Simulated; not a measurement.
# Does relaxation matter for the field gradients of CdS?

Start: an entry of the Crystallography Open Database (COD), taken as it stands.

```xyz
4
Lattice="4.1500 0.0000 0.0000 -2.0750 3.5940 0.0000 0.0000 0.0000 6.7370" Properties=species:S:1:pos:R:3 pbc="T T T"
Cd    0.0000    2.3960    0.0000
Cd    2.0750    1.1980    3.3685
S     0.0000    2.3960    2.5264
S     2.0750    1.1980    5.8949
```

Sites (sets of like atoms) are named by element and the number of their first atom in this list.

The numbers come from a DFT calculation (PBE, plane waves and PAW, scalar-relativistic, 420 eV cutoff, Γ-centred 12×12×7 k-points, Fermi–Dirac smearing 0.02 eV).

The largest force at the start is 0.068 eV/Å. Relaxing the ions at fixed cell moves them by 0.007 Å at most (atom 1, Cd) and 0.007 Å rms.

```tsv
site	atom	moved (Å)	first shell before	first shell after	V_zz before (10²¹ V/m²)	η before
Cd	1	0.007	4 S at 2.53–2.54 Å	4 S at 2.54 Å	-0.38	0.00
S	3	0.007	4 Cd at 2.53–2.54 Å	4 Cd at 2.54 Å	0.11	0.00
```

Q: How do the gradients change?

A: 

| site | atom | V_zz after | η after | change of V_zz |
| --- | --- | --- | --- | --- |
| Cd | 1 | 0.29 | 0.00 | +0.67 |
| S | 3 | -0.066 | 0.00 | -0.18 |

The largest change of V_zz is on Cd, from -0.38 to 0.29. V_zz changes sign on Cd (same axis), S (same axis).

Before: Without spin–orbit coupling (the program notes it for Cd) the gradients can shift by some per cent, and by up to a factor of two, as the program warns.
After: Without spin–orbit coupling (the program notes it for Cd) the gradients can shift by some per cent, and by up to a factor of two, as the program warns.

Of two timed runs behind this (inputs of 4 atoms), the shorter needed 13 s of wall time and the longer 26 s, on one thread of AMD EPYC 9R14 (Zen 4). Launch command: `dft run input.yaml --threads 1 --pin off --max-ram 3072MiB --backend cpu --events-out ev --progress --plain --runs-dir out`. The hosts were shared, so the times are rough. The program was a development build.
